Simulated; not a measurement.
## NaAg2 (Fd-3m): electronic heat capacity and spin susceptibility from the density of states

Theory: DFT r2SCAN, scalar-relativistic, plane waves, PAW.

Cutoff 500 eV; k points 8×8×8 on the computed 6-atom cell (Γ-centred); Gaussian smearing, width 0.10 eV; no spin polarisation.

Relaxed cell: Fd-3m, a = 7.918 Å, b = 7.918 Å, c = 7.918 Å, α = 90.00°, β = 90.00°, γ = 90.00°, 6 atoms in the primitive cell. Whether it is the stable form of this composition wasn't checked.

The density of states at the Fermi level is 1.716 states/eV in the cell of 6 atoms (2 formula units; both spins, tetrahedra on a 12×12×12 mesh).

What Sommerfeld coefficient and Pauli susceptibility does this give?

Per formula unit N(E_F) = 0.858 states/eV. γ = (π²/3) k_B² N(E_F) N_A = 2.357 mJ/(mol K²) per state/eV, so γ = 2.0 mJ/(mol K²), a mole of formula units. χ_P = μ_B² N(E_F) N_A = 3.23×10⁻⁵ emu/mol per state/eV gives 2.8×10⁻⁵ emu/mol. This is the bare band result: a measured γ of the same phase is as a rule larger by a factor 1 + λ from phonons and spin fluctuations, the spin part of χ is larger by the Stoner factor, and a measured χ also holds orbital and core terms. N(E_F) at one energy is sensitive to the mesh where the density of states has sharp peaks.

Cost: 1 run of about 1.8 core-minutes, on Arm Neoverse V2 (shared hosts).